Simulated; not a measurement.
Runs of the program on YSb. It takes space group Fm-3m (No. 225, cubic). Conventional cell: a = 6.190 Å, b = 6.190 Å, c = 6.190 Å, α = 90.00°, β = 90.00°, γ = 90.00°. Around Sb (site symmetry m-3m) lie 6 Y at 3.10 Å. Y (site symmetry m-3m) is surrounded by 6 Sb at 3.10 Å.

```csv
task,level,q mesh,points for each segment of the path,atoms under strain,gap on the mesh (eV),pressure (GPa)
phonons,PBE,2 × 2 × 2,8,-,none,-
elastic constants,PBE,-,-,relaxed,none,(a)
elastic constants,PBEsol,-,-,relaxed,none,-2.1
phonons,PBEsol,2 × 2 × 2,8,-,none,-
```

Alike in all rows: potentials or basis built-in PAW; no spin polarisation; cell as given; k mesh 6 × 6 × 6; cutoff (eV) 420; smearing fermi-dirac 0.05 eV.

Question: Estimate the missing entries.

Answer: (a) 0.5.

Caveats: some levels weren't fully converged (some runs); elastic constants of metals need much finer meshes, so these are rough (some runs); the PAW data sets come from PBE, with cores solved anew for the run's functional, which leaves a small shift of forces and pressure (some runs).

A k mesh can miss the band edges, and the runs leave out spin-orbit coupling on Sb, Y.

A gap of «none» marks a metal or a gap under the smearing width.

Wall time of the runs: PBE elastic-constant run (2 atoms), 4.9 s; PBEsol elastic-constant run (2 atoms), 5.2 s; PBEsol phonon run, 12 s; PBE phonon run, 12 s. They ran on 2 threads of various Arm Neoverse and Intel Xeon processors. Each time covers all that its run computed. The hosts were shared, so the times are rough. The program was a development build.
